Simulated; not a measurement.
Li3Pb: a fit and a missing row

Li3Pb, Fm-3m, a = 6.616 Å. The structure is a COD entry; whether it is the stable form wasn't checked. The program: PBEsol, PAW, 420 eV, Γ-centred 12×12×12 mesh on 4 atoms, Gaussian smearing 0.10 eV; no spin polarisation. Symmetry fixes shape and atoms, so the cell is only scaled; pressure is positive in compression.

```tsv
V (Å³/atom)	P (GPa)
15.927	4.52
16.470	3.13
17.012	1.95
17.555	0.92
18.098	0.04
18.641	?
19.184	-1.38
19.908	-2.12
```

Problem. Take V0 = 18.098 Å³/atom, count pressures from its P0 = 0.04 GPa, fit the third-order Birch–Murnaghan form to the other rows, and predict the missing pressure.

Solution. With the Eulerian strain f = ½[(V0/V)^(2/3) − 1] and y = (P − P0)/[3f(1 + 2f)^(5/2)], the form is the line y = B0 + 1.5 B0 (B0′ − 4) f. Rows (f, y): 0.04446, 27.15; 0.03243, 27.14; 0.02106, 27.27; 0.01026, 27.17; -0.01905, 27.38; -0.03078, 27.42. Means f = 0.009730, y = 27.255; Σ(Δf)² = 0.004319, ΣΔfΔy = -0.01641; the slope is their ratio. y = 27.29 − 3.800 f GPa, so B0 = 27.3 GPa and B0′ = 4 + 2 × (-3.800)/(3 × 27.29) = 3.91. At V = 18.641, f = -0.00976, y = 27.327 and P = -0.72 GPa. The run gave -0.72 GPa, the same to the digits shown.

Spin–orbit coupling is left out, which can shift energies with elements as heavy as these.

Wall-clock times with 4 atoms in the input, where recorded: PBEsol single point (7 runs), 4.1 to 5.9 s each; PBEsol cell relaxation, 16 s. They ran on one thread of Arm Neoverse V1 or Arm Neoverse V2. Each time covers all that its run computed. The hosts were shared, and the program was a development build.
